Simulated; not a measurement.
Nb2N:

```
CELL_PARAMETERS angstrom
3.15742 0.00000 0.00000
-1.57871 2.73441 0.00000
0.00000 0.00000 4.85669
ATOMIC_POSITIONS crystal
Nb 0.33333 0.66667 0.74758
Nb 0.66667 0.33333 0.25242
N 0.00000 0.00000 0.50000
```

The cell comes from a database or a generator and needn't be the stable form of this composition.

* Program: an electronic-structure code
* Task: relaxation of cell and atoms
* Functional: LDA
* Potentials or basis: built-in PAW
* Cutoff: 420 eV (not typed: the program's choice for these potentials)
* k mesh: 10 × 10 × 6
* Occupations: fermi-dirac, width 0.05 eV
* Spin: no spin polarisation
* Hubbard terms: Nb d U = 8 eV

At the start: volume 13.98 Å³/atom.

Task: Where does the relaxation end?

Result: It ends after 8 steps and the volume is 14.17 Å³/atom (+1.4 %); space group P-3m1 (No. 164, to 0.05 Å).

Step by step:
| step | energy change (eV) | largest force (eV/Å) | volume (Å³) |
| --- | --- | --- | --- |
| 1 | 0.0000 | 0.1651 | 41.93 |
| 2 | -0.0947 | 0.6444 | 42.74 |
| 3 | -0.1094 | 0.0800 | 42.68 |
| 4 | -0.1103 | 0.0180 | 42.54 |
| 5 | -0.1105 | 0.0009 | 42.48 |
| 6 | -0.1128 | 0.0004 | 42.48 |
| 7 | -0.1128 | 0.0008 | 42.50 |
| 8 | -0.1129 | 0.0008 | 42.50 |

Final structure:
```
CELL_PARAMETERS angstrom
3.10427 0.00000 0.00000
-1.55214 2.68838 0.00000
0.00000 0.00000 5.09253
ATOMIC_POSITIONS crystal
Nb 0.33333 0.66667 0.75023
Nb 0.66667 0.33333 0.24977
N 0.00000 0.00000 0.50000
```

Caveat: the plane-wave basis is chosen anew once the cell has moved, so the energies of steps on either side of that aren't comparable; U without spin polarisation on a metal has little footing; the PAW data sets come from PBE, with cores solved anew for the run's functional, which leaves a small shift of forces and pressure.

Time and hardware: the LDA+U cell relaxation behind this (3 atoms in its input) needed 18 s of wall time on 2 threads of Arm Neoverse V2, with a peak memory of 0.39 GiB. Launch command: `dft run input.yaml --threads 2 --pin off --max-ram 5632MiB --backend cpu --events-out ev --progress --plain --runs-dir out`. The host was shared, and the program was a development build.
